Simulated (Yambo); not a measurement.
# ZrSe2 (P-3m1) in Yambo: further runs, part 2 of 2

Yambo 5.3.0. The steps go on from the part before.

### Step 3. Optical spectrum by the Bethe-Salpeter equation, PBE

bse5.in

```
optics
bse
bss
rim_cut
em1s
RandQpts= 1000000
RandGvec= 50 RL
Chimod= "HARTREE"
% BndsRnXs
 1 | 47 |
%
NGsBlkXs= 3 Ry
% LongDrXs
 1 | 0 | 0 |
%
BSKmod= "SEX"
BSEmod= "retarded"
BSSmod= "h"
% BSEQptR
 1 | 1 |
%
% BSEBands
 20 | 25 |
%
BSENGexx= 20 Ry
BSENGBlk= 3 Ry
% BEnRange
 0 | 20 | eV
%
% BDmRange
 0.1 | 0.1 | eV
%
BEnSteps= 200
% BLongDir
 1 | 0 | 0 |
%
BSEprop= "abs"
BSHayTrs= -0.02
```

scf.in

```
&CONTROL
  calculation = 'scf'
  prefix = 'pwscf'
  outdir = './tmp'
  pseudo_dir = './pseudo'
/
&SYSTEM
  ibrav = 0
  nat = 3
  ntyp = 2
  ecutwfc = 86
  nbnd = 31
  occupations = 'smearing'
  smearing = 'fd'
  degauss = 0.00367493
  force_symmorphic = .true.
/
&ELECTRONS
  conv_thr = 6d-10
  electron_maxstep = 120
  mixing_beta = 0.5
/
ATOMIC_SPECIES
Zr    91.2240 Zr.upf
Se    78.9710 Se.upf
CELL_PARAMETERS angstrom
   3.7980000000    0.0000000000    0.0000000000
  -1.8990000000    3.2891644836    0.0000000000
   0.0000000000    0.0000000000    6.1920000000
ATOMIC_POSITIONS crystal
Zr     0.0000000000    0.0000000000    0.0000000000
Se     0.6666666667    0.3333333333    0.7500000000
Se     0.3333333333    0.6666666667    0.2500000000
K_POINTS automatic
12 12 6 0 0 0
```

nscf.in

```
&CONTROL
  calculation = 'nscf'
  prefix = 'pwscf'
  outdir = './tmp'
  pseudo_dir = './pseudo'
/
&SYSTEM
  ibrav = 0
  nat = 3
  ntyp = 2
  ecutwfc = 86
  nbnd = 52
  occupations = 'fixed'
  force_symmorphic = .true.
/
&ELECTRONS
  conv_thr = 1d-08
  diago_full_acc = .true.
  diago_thr_init = 1d-06
/
ATOMIC_SPECIES
Zr    91.2240 Zr.upf
Se    78.9710 Se.upf
CELL_PARAMETERS angstrom
   3.7980000000    0.0000000000    0.0000000000
  -1.8990000000    3.2891644836    0.0000000000
   0.0000000000    0.0000000000    6.1920000000
ATOMIC_POSITIONS crystal
Zr     0.0000000000    0.0000000000    0.0000000000
Se     0.6666666667    0.3333333333    0.7500000000
Se     0.3333333333    0.6666666667    0.2500000000
K_POINTS automatic
6 6 4 0 0 0
```

Potentials or basis: PseudoDojo 0.4.1 SR PBE standard.

Command:

```bash
OMP_NUM_THREADS=1 pw.x -in scf.in > scf.out
OMP_NUM_THREADS=1 pw.x -in nscf.in > nscf.out
cd tmp/pwscf.save; p2y; mv SAVE ../..; cd ../..
OMP_NUM_THREADS=1 yambo
mkdir -p bse5; ln -s $PWD/bse4/ndb.RIM bse5/
OMP_NUM_THREADS=1 yambo -F bse5.in -J bse5 -C bse5_out
```

Yambo's report:

```text
[... sections 02.01 to 02.04 as in the set-up run ...]

  [02.05] Energies & Occupations
  ==============================

  [X] === General ===
  [X] Electronic Temperature                        :  0.000000  0.000000 [eV K]
  [X] Bosonic    Temperature                        :  0.000000  0.000000 [eV K]
  [X] Finite Temperature mode                       : no
  [X] El. density                                   :  0.56883E+24 [cm-3]
  [X] Fermi Level                                   :  9.093510 [eV]

  [X] === Gaps and Widths ===
  [X] Conduction Band Min                           :  0.371959 [eV]
  [X] Valence Band Max                              :  0.000000 [eV]
  [X] Filled Bands                                  :  22
  [X] Empty Bands                                   :   23   52
  [X] Direct Gap                                    :  1.048965 [eV]
  [X] Direct Gap localized at k                     :  1
  [X] Indirect Gap                                  :  0.371959 [eV]
  [X] Indirect Gap between kpts                     :   1  12
  [X] Last valence band width                       :  2.025963 [eV]
  [X] 1st conduction band width                     :  1.386276 [eV]

 [03] Transferred momenta grid and indexing
 ==========================================

 [BZ sampling] Q-grid is User defined and/or read from the database

 IBZ Q-points                                      :  24
 BZ  Q-points                                      :  144

 K/Q-points units:
 rlu = crystal or reduced units; cc = cartesian coordinates; iku = interal k-units

 Q [ 1]         [rlu]:  0.000000  0.000000  0.000000
 Q [ 2]         [rlu]:  0.000000  0.000000  0.250000
 Q [ 3]         [rlu]:  0.000000  0.000000 -0.500000
 Q [ 4]         [rlu]: -0.13450E-16  0.16667       0.0000
 Q [ 5]         [rlu]: -0.13450E-16  0.16667      0.25000
 Q [ 6]         [rlu]: -0.13450E-16  0.16667     -0.50000
 Q [ 7]         [rlu]: -0.26899E-16  0.33333       0.0000
 Q [ 8]         [rlu]: -0.26899E-16  0.33333      0.25000
 Q [ 9]         [rlu]: -0.26899E-16  0.33333     -0.50000
 Q [10]         [rlu]:  0.40349E-16 -0.50000       0.0000
 Q [11]         [rlu]:  0.40349E-16 -0.50000      0.25000
 Q [12]         [rlu]:  0.40349E-16 -0.50000     -0.50000
 Q [13]         [rlu]:  0.166667  0.166667  0.000000
 Q [14]         [rlu]:  0.166667  0.166667  0.250000
 Q [15]         [rlu]:  0.166667  0.166667 -0.500000
[... 145 lines left out ...]

   [07.01.02] Transition Groups build-up @q1
   =========================================

   [BSK] Transition groups (total):  24
   [BSK] Size (resonant):  1296
   [BSK]         (total):  1296
   [BSK] N. of matrices :  1

   [07.01.03] Loading Dipoles @q1
   ==============================

   [07.01.04] Independent Particles properties @q1
   ===============================================

   [07.01.05] BSE Kernel @q1 (Resonant CORRRELATION EXCHANGE)
   ==========================================================

   [BSE] Exchange components :   809
   [BSE] Correlation components :    43   391

    [07.01.05.01] Screened interaction header I/O
    =============================================

    [07.01.05.02] Main kernel loop
    ==============================

    [WR./bse5//ndb.BS_Q1_CPU_0]-----------------------------------------------------
     Brillouin Zone Q/K grids (IBZ/BZ)                :   24  144   24  144
     RL vectors                                       :   8581 [WF]
     Coulomb cutoff potential                         : none
     Parallel CPUs
     Parallel Roles
     Fragmentation                                    : no
     BS kernel          wavefunctions                 : Perdew, Burke & Ernzerhof(X)+Perdew, Burke & Ernzerhof(C)
     Static diel. fun.  energies                      : Perdew, Burke & Ernzerhof(X)+Perdew, Burke & Ernzerhof(C)
     wavefunctions                                    : Perdew, Burke & Ernzerhof(X)+Perdew, Burke & Ernzerhof(C)
     [K] Identifier                                   :   6245
     [K] Dimension                                    :  1296
     [K] Bands                                        :  20  25
     [K] Exchange                                     : yes [res]
     [K] Correlation                                  : yes [res]
     [K] Kernel`s coupling                            : no
     [K] Exchange                                     : no [cpl]
     [K] Correlation                                  : no [cpl]
     [K] W interaction is bare                        : no
     [K] ALDA kernel in R-space                       : no
     [K] RL vectors                                   :   809 [exchange]
     [K] RL vectors                                   :   43 [correlation]
     [K] E/h energy range                             : -1.000000 -1.000000 [eV]
     [K] Coupling range                               :  100.0000  100.0000 [o/o]
     [W] Interaction is diagonal                      : no
     [W] Matrix size                                  :   43
     [W] Bands                                        :    1   47
     [W] e/h energy range                             : -1.000000 -1.000000 [eV]
     [W] Poles                                        :  100.0000 [o/o]
     [W] RL vectors in the sum                        :   8581
     [W] [r,Vnl] included                             : yes
     [W] Field direction                              :  0.100000E-4   0.00000      0.00000
     [W] Coulomb Cutoff                               : none
     [W] Hxc Kernel                                   : HARTREE
     [RIM] RL components                              :   55 [col]
     [RIM] Random points                              :  1000000 [col]
     [SOC] Perturbative SOC                           : no
     [K] Kernel long-range exchange                   : BAR

    [07.01.05.03] Wave-Function Phases
    ==================================

    [BSE] WF phases found       :  76.62037 [o/o]

   [07.01.06] BSE solver(s) @q1
   ============================

   [07.01.07] Haydock Solver in the optics basis @q1 using the hermitian scheme
   ============================================================================

   Accuracy (requested)      : -0.020000 [o/o]
   Accuracy (reached)        :  0.013858 [o/o]
   Iterations                :   38
```

Results:

| Item | Value |
| --- | --- |
| Band gap on the k mesh, mean-field level | 0.37 eV, indirect (least direct gap 1.05 eV) |

Dielectric function (along the field direction of the input):
```
energy (eV)  real part  imaginary part
       0.30      22.34            0.85
       0.90      37.79           24.35
       1.61     -18.68           42.69
       2.31      -6.36            4.41
       3.02      -0.36            3.53
       3.62      -3.39            6.23
       4.32      -3.03            2.17
       5.03      -3.53            1.18
       5.73      -1.58            0.16
       6.33      -0.89            0.08
       7.04      -0.42            0.05
       7.74      -0.13            0.03
       8.44       0.08            0.03
       9.05       0.21            0.02
       9.75       0.33            0.02
      10.45       0.43            0.01
      11.16       0.50            0.01
      11.76       0.55            0.01
      12.46       0.61            0.01
      13.17       0.65            0.01
      13.87       0.69            0.00
      14.47       0.71            0.00
      15.18       0.74            0.00
      15.88       0.76            0.00
      16.58       0.78            0.00
      17.19       0.80            0.00
      17.89       0.81            0.00
      18.59       0.83            0.00
      19.30       0.84            0.00
      20.00       0.85            0.00
```

Caveat: the transitions start from uncorrected Kohn-Sham levels, so peaks lie too low; exciton energies and binding change strongly with the k mesh and aren't converged on this one; spectra need much finer meshes, so this one isn't converged.

### Step 4. Against experiment

Step 2. Against the measured gap of ZrSe2, 1.2 eV (indirect; quoted in “Stress-Tuned Optical Transitions in Layered 1T-MX2 (M= Hf, Zr, Sn; X= S, Se) Crystals”, 2022, arxiv:2210.12074), the calculated 0.37 eV is off by -0.83 eV. Spin-orbit coupling on Se, Zr is left out. The value is that of PBE on a finite k mesh, which can miss the band edges, without temperature or zero-point motion. Semilocal functionals fall short of measured gaps as a rule.

Step 3. Measured gap of ZrSe2: 1.2 eV (indirect; quoted in “Stress-Tuned Optical Transitions in Layered 1T-MX2 (M= Hf, Zr, Sn; X= S, Se) Crystals”, 2022, arxiv:2210.12074). This calculation gives 0.37 eV (-0.83 eV). Spin-orbit coupling on Se, Zr is left out. The value is that of PBE on a finite k mesh, which can miss the band edges, without temperature or zero-point motion. Semilocal functionals fall short of measured gaps as a rule.
